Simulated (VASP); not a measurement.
The system is YTe.

```
Te Y
1.0
     0.00000    3.04000    3.04000
     3.04000    0.00000    3.04000
     3.04000    3.04000    0.00000
Te Y
1 1
Cartesian
  0.0000 0.0000 0.0000
  3.0400 3.0400 3.0400
```

* Program: VASP 6.6.1
* Task: relaxation of cell and atoms
* Functional: r2SCAN
* Dispersion: D4
* Potentials or basis: VASP PAW PBE potentials, release 64 (Te, Y_sv)
* Cutoff: 600 eV
* k mesh: 8 × 8 × 8
* Occupations: gaussian, width 0.05 eV
* Spin: no spin polarisation

At the start: pressure 2.4 GPa; volume 28.09 Å³/atom.

**Question.** Where does the relaxation end?

**Answer.** Over 3 steps the energy falls by 6.7 meV/atom and the volume is 29.03 Å³/atom (+3.3 %); space group Fm-3m (No. 225, to 0.05 Å).

Step by step:
| step | energy change (eV) | largest force (eV/Å) | pressure (GPa) | volume (Å³) |
| --- | --- | --- | --- | --- |
| 1 | 0.0000 | 0.0000 | 2.37 | 56.19 |
| 2 | -0.0047 | 0.0000 | -1.70 | 59.63 |
| 3 | -0.0133 | 0.0000 | 0.00 | 58.05 |

Final structure:
```xyz
2
Lattice="0.0000 3.0733 3.0733 3.0733 0.0000 3.0733 3.0733 3.0733 0.0000" Properties=species:S:1:pos:R:3 pbc="T T T"
Te    0.0000    0.0000    0.0000
Y     3.0733    3.0733    3.0733
```

Caveat: the PAW data sets were made with another functional, which shifts forces and pressure a little; pairwise dispersion overbinds metals, which lowers pressure and volume.

Run time: the r2SCAN+D4 cell relaxation behind this (2 atoms in its input) took 2.5 min of wall time on one MPI rank of Intel Xeon 6975P-C (Granite Rapids). The command was `mpirun -np 1 vasp_std > vasp.out`. The host was shared, so the time is rough.
